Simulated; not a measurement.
VCl₂O (Immm): the volume from the results

The reference geometry is a structure from the Materials Project; nothing is relaxed.

Settings: PBE, 8×8×8 k mesh, Fermi–Dirac smearing of 0.05 eV. PAW means the program on its default frozen-core files. Site moments are integrated in spheres about the atoms.

The run was typed so:

```yaml
crystal:
  lattice:
    - [-1.758944, 1.82108, 6.544549]
    - [1.758944, -1.82108, 6.544549]
    - [1.758944, 1.82108, -6.544549]
  atoms:
    - { symbol: V, position: [0.5, 0.0, 0.5], spin: 2.0 }
    - { symbol: Cl, position: [0.627182, 0.627182, 0.0] }
    - { symbol: Cl, position: [0.372818, 0.372818, 0.0] }
    - { symbol: O, position: [0.0, 0.0, 0.0] }
magnetization:
  spin_polarized: true
kpoints:
  mp_grid: { grid: [8, 8, 8] }
scf:
  occupations: { method: fermi_dirac, width: 0.05 }
  lower_state_search: "off"
hamiltonian:
  xc: pbe
  pseudopotentials: { kind: paw }
output:
  forces: true
  stress: true
  eigenvalues: true
  populations: true
  write_density: true
  write_potential: true
  elf: true
  volumetric_format: npy
```

Command: `dft run input.yaml --threads 2 --pin off --max-ram 6144MiB --backend cpu --events-out ev --progress --plain --runs-dir out`

The cell is scaled evenly, and every run starts from the same moments. Some of the runs:

| V/V₀ | cell moment (μB) | largest site moment (μB) | F − F(V₀) (meV/atom) | pressure (GPa) |
| --- | --- | --- | --- | --- |
| 0.8 | 0.99 | 0.66 | 240 | 25.6 |
| 0.85 | 1.00 | 0.70 | 107 | 15.5 |
| 1.18 | 1.00 | 0.93 | 167 | -10.6 |

Problem. Another run of the series gave cell moment (μB) = 1.00, largest site moment (μB) = 0.84, F − F(V₀) (meV/atom) = 25, pressure (GPa) = -5.4. At which V/V₀ was it made?
A. 0.72
B. 1.1
C. 0.9
D. 1.05
E. 0.95

Solution. D. V/V₀ = 1.05.

Problem. Another run of the series gave cell moment (μB) = 0.00, largest site moment (μB) = 0.00, F − F(V₀) (meV/atom) = 616, pressure (GPa) = 46.8. At which V/V₀ was it made?
A. 1.05
B. 0.72
C. 0.9
D. 1.1
E. 0.95

Solution. B. V/V₀ = 0.72.

The whole series:

| V/V₀ | cell moment (μB) | largest site moment (μB) | F − F(V₀) (meV/atom) | pressure (GPa) |
| --- | --- | --- | --- | --- |
| 0.72 | 0.00 | 0.00 | 616 | 46.8 |
| 0.8 | 0.99 | 0.66 | 240 | 25.6 |
| 0.85 | 1.00 | 0.70 | 107 | 15.5 |
| 0.9 | 1.00 | 0.74 | 31 | 7.9 |
| 0.95 | 1.00 | 0.77 | -1 | 2.2 |
| 1 | 1.00 | 0.80 | 0 | -2.2 |
| 1.05 | 1.00 | 0.84 | 25 | -5.4 |
| 1.1 | 1.00 | 0.87 | 69 | -7.9 |
| 1.18 | 1.00 | 0.93 | 167 | -10.6 |

Under strong compression frozen cores are worth checking against an all-electron run. The runs typed with the search for lower states off end where their start leads. These are results for the start and cell typed. The real compound can order otherwise, in a larger cell, or not at all, since semilocal functionals at zero temperature often overstate magnetism.

Run times: 9 timed runs behind this (inputs of 4 atoms) took 14 to 87 s of wall time each (median 18 s), on 2 threads of Arm Neoverse V1. The hosts were shared, and the program was a development build.
